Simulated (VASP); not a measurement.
# NbP2 (C2/m) in VASP: single point with PBE

Aim: the single point of NbP2 with PBE.

Program: VASP 6.6.1. These are calculated values, not measurements. Logs are shortened: lines on timing, memory, paths and dates and some standing lists are left out, and cuts for length are marked.

## Step 1: The structure

It takes space group C2/m (No. 12, monoclinic). Conventional cell: a = 8.888 Å, b = 3.304 Å, c = 7.578 Å, α = 90.00°, β = 119.07°, γ = 90.00°. Around Nb (site symmetry m) lie 8 P at 2.59 to 2.64 Å. P (site symmetry m) is surrounded by 5 Nb at 2.61 to 2.64 Å and 3 P at 2.78 to 2.90 Å. P (site symmetry m) is surrounded by 1 P at 2.19 Å.

The cell comes from a database or a generator and needn't be the stable form of this composition.

## Step 2: Single point, PBE

File INCAR:

```
PREC = Accurate ; ENCUT = 520
EDIFF = 1E-7 ; ISMEAR = 0
SIGMA = 0.1 ; LREAL = F
LASPH = T ; NELM = 100
ALGO = Fast ; ISIF = 2
LWAVE = F ; LCHARG = F
GGA = PE ; NBANDS = 32
```

File KPOINTS:

```
regular mesh
0
Gamma
  6 6 4
```

File POSCAR:

```
NbP2
1.0
    4.4440020000     -1.6518650000      0.0000000000
    4.4440020000      1.6518650000      0.0000000000
   -3.6822420000      0.0000000000      6.6228940000
Nb P
2 4
Direct
    0.8401500000      0.8401500000      0.7988330000
    0.1598500000      0.1598500000      0.2011670000
    0.5972920000      0.5972920000      0.9015190000
    0.4027080000      0.4027080000      0.0984810000
    0.1326770000      0.1326770000      0.5263900000
    0.8673230000      0.8673230000      0.4736100000
```

Potentials or basis: VASP PAW PBE potentials, release 64 (Nb_sv, P).

Command:

```bash
> cat potpaw_PBE.64/Nb_sv/POTCAR potpaw_PBE.64/P/POTCAR > POTCAR
> mpirun -np 1 vasp_std > vasp.out
```

OUTCAR:

```text
PREC = Accurate
   ENCUT = 520
   EDIFF = 1E-7
   ISMEAR = 0
   LREAL = F
   LASPH = T
   NELM = 100
   ISIF = 2
   GGA = PE

 ion  position               nearest neighbor table
   1  0.840  0.840  0.799-   5 2.59   5 2.59   6 2.59   3 2.61   3 2.61   3 2.63   4 2.64   4 2.64
                             2 2.99
   2  0.160  0.160  0.201-   6 2.59   6 2.59   5 2.59   4 2.61   4 2.61   4 2.63   3 2.64   3 2.64
                             1 2.99
   3  0.597  0.597  0.902-   1 2.61   1 2.61   1 2.63   2 2.64   2 2.64   4 2.78   4 2.90   4 2.90

   4  0.403  0.403  0.098-   2 2.61   2 2.61   2 2.63   1 2.64   1 2.64   3 2.78   3 2.90   3 2.90

   5  0.133  0.133  0.526-   6 2.19   1 2.59   1 2.59   2 2.59   6 2.84   6 2.84
   6  0.867  0.867  0.474-   5 2.19   2 2.59   2 2.59   1 2.59   5 2.84   5 2.84

  LATTYP: Found a base centered monoclinic cell.
 ALAT       =     8.8880040000
 B/A-ratio  =     0.3717066284
 C/A-ratio  =     0.8525768202
 COS(beta)  =    -0.4859309543

  Lattice vectors:

 A1 = (   4.4440020000,  -1.6518650000,   0.0000000000)
 A2 = (   4.4440020000,   1.6518650000,   0.0000000000)
 A3 = (  -3.6822420000,   0.0000000000,   6.6228940000)

Analysis of symmetry for initial positions (statically):
=====================================================================
 Subroutine PRICEL returns:
 Original cell was already a primitive cell.

 Routine SETGRP: Setting up the symmetry group for a
 base centered monoclinic supercell.

 Subroutine GETGRP returns: Found  4 space group operations
 (whereof  4 operations were pure point group operations)
 out of a pool of  4 trial point group operations.

The static configuration has the point symmetry C_2h.

Analysis of symmetry for dynamics (positions and initial velocities):
=====================================================================
 Subroutine PRICEL returns:
 Original cell was already a primitive cell.

 Routine SETGRP: Setting up the symmetry group for a
 base centered monoclinic supercell.

 Subroutine GETGRP returns: Found  4 space group operations
 (whereof  4 operations were pure point group operations)
 out of a pool of  4 trial point group operations.

The dynamic configuration has the point symmetry C_2h.

 Subroutine INISYM returns: Found  4 space group operations
 (whereof  4 operations are pure point group operations),
 and found     1 'primitive' translations

[... 106 lines left out ...]
   IBRION =     -1    ionic relax: 0-MD 1-quasi-New 2-CG
   NFREE  =      0    steps in history (QN), initial steepest desc. (CG)
   ISIF   =      2    stress and relaxation
   ISYM   =      2    0-nonsym 1-usesym 2-fastsym
   POTIM  = 0.5000    time-step for ionic-motion
   TEBEG  =    0.0;   TEEND  =   0.0 temperature during run
   PSTRESS=    0.0 pullay stress
   NELECT =      46.0000    total number of electrons
   NUPDOWN=      -1.0000    fix difference up-down
   EMIN   =  10.00;   EMAX   =-10.00  energy-range for DOS
   EFERMI =   0.00;   METHOD = LEGACY
   ISMEAR =     0;   SIGMA  =   0.10  broadening in eV -4-tet -1-fermi 0-gaus
   EFERMI_NEDOS =   21; number of points for ismear=-14 and -15
   IALGO  =     68    algorithm
   IMIX   =      4    mixing-type and parameters
     AMIX     =   0.40;   BMIX     =  1.00
     AMIX_MAG =   1.60;   BMIX_MAG =  1.00
  volume/ion in A,a.u.               =      16.21       109.36
  Fermi-wavevector in a.u.,A,eV,Ry     =   1.275612  2.410557 22.139207  1.627186
  Thomas-Fermi vector in A             =   2.408314
   LORBIT       =      0    0 simple, 1 ext, 2 COOP (PROOUT), +10 PAW based schemes
   GGA     = PE    functional components
   LHFCALC =     F    Hartree Fock is set to
   AEXX    =    0.0000 exact exchange contribution
   IVDW    =     0    specifies the selected vdW correction
   LEPSILON=     F    determine dielectric tensor
   LRPA    =     F    only Hartree local field effects (RPA)
 non-spin polarized calculation
 RMM-DIIS sequential band-by-band and
 Gauss-broadening in eV      SIGMA  =   0.10
  energy-cutoff  :      520.00
  volume of cell :       97.24
 maximum number of plane-waves:      2642
   NGX = 17   NGY = 17   NGZ = 29

 number of electron      45.9999996 magnetization

 Free energy of the ion-electron system (eV)
  ---------------------------------------------------
  ext. energy  EPLUGINS =         0.00000000
  ---------------------------------------------------
  free energy    TOTEN  =       -46.26685852 eV

  energy without entropy =      -46.26576034  energy(sigma->0) =      -46.26630943

 E-fermi :   9.4841     XC(G=0): -11.5472

 val. band max:        9.4040811272   @ k =   0.5000   0.5000   0.2500
 cond. band min:       9.5124961282   @ k =   0.5000   0.5000   0.5000
 fundamental gap:      0.1084150010
 Fermi energy:         9.4840595162

 k-point     1 :       0.0000    0.0000    0.0000
  band No.  band energies     occupation
      1     -45.3689      2.00000
      2     -45.3348      2.00000
      3     -21.6475      2.00000
      4     -21.4861      2.00000
      5     -21.4483      2.00000
      6     -21.3645      2.00000
[... 829 lines left out ...]
     31      14.2422      0.00000
     32      15.0635      0.00000

 [... further k-points ...]

------------------------ aborting loop because EDIFF is reached ----------------------------------------

  FORCE on cell =-STRESS in cart. coord.  units (eV):
  Direction    XX          YY          ZZ          XY          YZ          ZX
  --------------------------------------------------------------------------------------
  -------------------------------------------------------------------------------------
  Total       -0.2145922     -1.0250413     -0.6760079      0.0000000      0.0000000      0.1038310
  in kB       -3.5358835    -16.8898326    -11.1387316      0.0000000      0.0000000      1.7108463
  external PRESSURE =     -10.5214825 kB  Pullay stress =       0.0000000 kB

 VOLUME and BASIS-vectors are now :
 -----------------------------------------------------------------------------
  energy-cutoff  :      520.00
  volume of cell :       97.24
      direct lattice vectors                 reciprocal lattice vectors
     4.444002000 -1.651865000  0.000000000     0.112511200 -0.302688174  0.062554748
     4.444002000  1.651865000  0.000000000     0.112511200  0.302688174  0.062554748
    -3.682242000  0.000000000  6.622894000     0.000000000  0.000000000  0.150991394

 POSITION                                       TOTAL-FORCE (eV/Angst)
 -----------------------------------------------------------------------------------
      4.52576      0.00000      5.29059         0.002186      0.000000      0.036508
      0.68000      0.00000      1.33231        -0.002186      0.000000     -0.036508
      1.98912      0.00000      5.97066         0.001545      0.000000     -0.043506
      3.21664      0.00000      0.65223        -0.001545      0.000000      0.043506
     -0.75906      0.00000      3.48623         0.221959      0.000000     -0.013564
      5.96482      0.00000      3.13667        -0.221959      0.000000      0.013564
 -----------------------------------------------------------------------------------
    total drift:                               -0.000000     -0.000000      0.000000

  FREE ENERGIE OF THE ION-ELECTRON SYSTEM (eV)
  ---------------------------------------------------
  free  energy   TOTEN  =       -46.2668585229 eV

  energy  without entropy=      -46.2657603388  energy(sigma->0) =      -46.26630943
```

OSZICAR:

```text
N       E                     dE             d eps       ncg     rms          rms(c)
DAV:   1     0.389840303490E+03    0.38984E+03   -0.23134E+04  3008   0.138E+03
DAV:   2    -0.150280524366E+02   -0.40487E+03   -0.38899E+03  3824   0.467E+02
[... 26 lines left out ...]
RMM:  29    -0.462668587608E+02   -0.19778E-06   -0.83305E-07  3511   0.398E-03    0.974E-03
RMM:  30    -0.462668586364E+02    0.12443E-06   -0.70805E-07  3551   0.428E-03    0.788E-03
RMM:  31    -0.462668585066E+02    0.12976E-06   -0.42252E-07  3388   0.394E-03    0.624E-03
RMM:  32    -0.462668587229E+02   -0.21629E-06   -0.27700E-07  3242   0.333E-03    0.714E-03
RMM:  33    -0.462668585926E+02    0.13027E-06   -0.25932E-07  3217   0.281E-03    0.610E-03
RMM:  34    -0.462668585229E+02    0.69747E-07   -0.25895E-07  3233   0.308E-03
   1 F= -.46266859E+02 E0= -.46266309E+02  d E =-.109818E-02
```

stdout:

```text
POSCAR found type information on POSCAR NbP
 POSCAR found :  2 types and       6 ions
[... 35 lines left out ...]
 num prob  num prob  num prob  num prob  num prob  num prob  num prob  num prob  num prob  num prob  num prob RMM:  33    -0.462668585926E+02    0.13027E-06   -0.25932E-07  3217   0.281E-03    0.610E-03
 num prob  num prob  num prob  num prob  num prob  num prob  num prob  num prob  num prob  num prob  num prob  num prob  num prob  num prob  num prob  num prob  num prob  num prob  num
```

Wall time 3.9 min (1 thread of Intel Xeon 6975P-C (Granite Rapids), shared host); peak memory 0.32 GiB.

Results:

- Free energy: -46.2669 eV
- Pressure: -1.1 GPa
- Largest force: 0.222 eV/Å
- Band gap on the k mesh: none (metal or under the smearing width)

Forces on the atoms (eV/Å):
```
Nb   0.002  0.000  0.037
Nb  -0.002  0.000 -0.037
P    0.002  0.000 -0.044
P   -0.002  0.000  0.044
P    0.222  0.000 -0.014
P   -0.222  0.000  0.014
```

Stress tensor (GPa, compression positive):
```
-0.35  0.00  0.17
 0.00 -1.69  0.00
 0.17  0.00 -1.11
```

Levels at points of the mesh, in eV from the Fermi level:
| k point | band 20 | band 21 | band 22 | band 23 | band 24 | band 25 | band 26 | band 27 |
| --- | --- | --- | --- | --- | --- | --- | --- | --- |
| (0.00, 0.00, 0.00) | -1.93 | -1.11 | -0.89 | -0.26 | 0.62 | 1.24 | 1.53 | 2.69 |
| (0.50, 0.00, 0.00) | -2.26 | -2.08 | -1.53 | -0.93 | 1.64 | 2.25 | 2.50 | 2.79 |
| (0.50, 0.50, 0.00) | -1.16 | -1.06 | -0.19 | -0.09 | 0.53 | 0.74 | 2.29 | 2.47 |
| (0.00, 0.00, 0.50) | -1.96 | -1.31 | -0.39 | -0.24 | -0.19 | 2.10 | 2.38 | 2.61 |
| (0.50, 0.00, 0.50) | -1.81 | -1.71 | -1.56 | -0.83 | 0.66 | 1.40 | 2.26 | 2.87 |
| (0.50, 0.50, 0.50) | -1.17 | -0.77 | -0.66 | 0.03 | 0.48 | 1.36 | 1.51 | 2.07 |
